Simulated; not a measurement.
## Relativistic treatment of Pb

```
Pb
1.0
     3.03861   -1.75032    0.00000
     3.03861    1.75032    0.00000
    -2.11546    0.00000    6.09522
Pb
2
Cartesian
  -0.0230 0.0000 1.6683
  3.9848 0.0000 4.4269
```

Atom numbers follow the list: Pb1, Pb2.

Structure from Materials Project entry mp-1057273 (possibly hypothetical), not relaxed further.

One fixed cell is solved with r²SCAN by LAPW (all electrons) under different relativistic treatments. Pressure is positive in compression.

No spin–orbit coupling, which matters for the heavy atoms here.

The runs use a Γ-centred 11×11×6 k mesh, Fermi–Dirac smearing of 0.08 eV, basis error target 0.5 meV/atom, no spin polarisation.

(1) One of the runs gave P (GPa) = -0.22, lowest level at Γ above −25 eV, from the valence-band top or, without a gap, the Fermi level (eV) = -17.87. Which setting was it?
A. scalar-relativistic
B. non-relativistic

## Answers

(1) A. The full set:
```tsv
setting	P (GPa)	lowest level at Γ above −25 eV, from the valence-band top or, without a gap, the Fermi level (eV)
scalar-relativistic	-0.22	-17.87
non-relativistic	1.26	-21.10
```

Timing: of two timed runs behind this (inputs of 2 atoms), the shorter took 97 s of wall time and the longer 2.8 min, on one thread (processor not recorded). The program was a development build.
